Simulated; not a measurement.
Computed properties of LaTe

```
La Te
1.0
     0.00000    3.24713    3.24713
     3.24713    0.00000    3.24713
     3.24713    3.24713    0.00000
La Te
1 1
Direct
  0.00000 0.00000 0.00000
  0.50000 0.50000 0.50000
```

Atoms are numbered in the order listed.

The cell is the one relaxed in the Materials Project (mp-1560), not relaxed further here; entries there can be hypothetical.

No spin–orbit coupling, which matters for the heavy atoms here.

Levels of theory: DFT, r2SCAN, all-electron LAPW, scalar-relativistic; DFT, r2SCAN, PAW with the program's default frozen-core files, scalar-relativistic.

For LAPW: a Γ-centred 9×9×9 k mesh, Fermi–Dirac smearing of 0.05 eV, basis error target 1 meV/atom, no spin polarisation. PAW takes a cutoff of 500 eV at this cell (files made with PBE, cores remade for this functional). The runs share mesh, smearing and spin set-up. Values come from LAPW unless marked.

- Löwdin charges (with 0.06 e of the cell spilling out of the atomic basis, so their sizes and signs hang on that basis): La1 0.20, Te2 -0.14 e
- Pressure at this cell: 0.02 GPa
- Volume per atom: 34.24 Å³

**Question.** Predict this quantity. Bader charges (from the PAW run).

**Answer.** La1 +1.51, Te2 -1.51 e.

**Question.** Band gap: what does the calculation give?

**Answer.** none: with an odd electron count and no spin polarisation the bands can't all be full, a metal in this set-up (spin order or a larger cell could open a gap).

**Question.** Predict this quantity. Density of states at the Fermi level (0.2 eV bin).

**Answer.** 1.53 states/eV per cell.

Run times: two timed runs behind this (inputs of 2 atoms) took 24 s of wall time each, on one thread of Arm Neoverse V1. Launch command: `dft run input.yaml --threads 1 --pin off --max-ram 2048MiB --backend cpu --events-out ev --progress --plain --runs-dir out`. The hosts were shared, and the program was a development build.
